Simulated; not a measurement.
Wanted: the native input for a run.

* Task: relaxation of cell and atoms
* Functional: BLYP
* Potentials or basis: built-in PAW
* Cutoff: 420 eV (not typed: the program's choice for these potentials)
* k mesh: 10 × 10 × 10
* Occupations: fermi-dirac, width 0.05 eV
* Spin: no spin polarisation

Sb:

```
Sb
1.0
    -1.87134    1.87134    1.87134
     1.87134   -1.87134    1.87134
     1.87134    1.87134   -1.87134
Sb
1
Cartesian
  0.0000 0.0000 0.0000
```

This isn't the form of Sb at room conditions, which is rhombohedral.

One way to write it, as run:

input.yaml

```yaml
crystal:
  lattice:
    - [-1.8713408863, 1.8713408863, 1.8713408863]
    - [1.8713408863, -1.8713408863, 1.8713408863]
    - [1.8713408863, 1.8713408863, -1.8713408863]
  atoms:
    - { symbol: Sb, position: [0.0, 0.0, 0.0] }
hamiltonian:
  xc: blyp
  pseudopotentials: { kind: paw }
kpoints:
  mp_grid: { grid: [10, 10, 10] }
scf:
  occupations: { method: fermi_dirac, width: 0.05 }
output:
  forces: true
  stress: true
  eigenvalues: true
relax:
  f_tol: 0.01
  max_steps: 40
  cell: { stress_tol: 0.05 }
```

Potentials or basis: built-in PAW.

Run with:

```bash
$ dft run input.yaml --threads 2 --pin off --max-ram 5632MiB --backend cpu --events-out ev --progress --plain --runs-dir out
```

It gave:

* Relaxed volume: 30.28 Å³/atom
* Relaxed cell: a = 3.401 Å, b = 3.401 Å, c = 3.401 Å, α = 109.47°, β = 109.47°, γ = 109.47°
* Space group after relaxing (to 0.05 Å): Im-3m (No. 229)
* Energy gained by relaxing: 99.9 meV/atom
* Ionic steps: 4
* Pressure after relaxing: 0.0 GPa
* Band gap on the k mesh: none (metal or under the smearing width)

Caveat: the volume moved by over 15 %; the plane-wave basis is chosen anew once the cell has moved, so the energies of steps on either side of that aren't comparable; the PAW data sets come from PBE, with cores solved anew for the run's functional, which leaves a small shift of forces and pressure.

It took 2.2 s on 2 threads of AMD EPYC 7R32 (Zen 2) (shared host), peak memory 0.36 GiB.
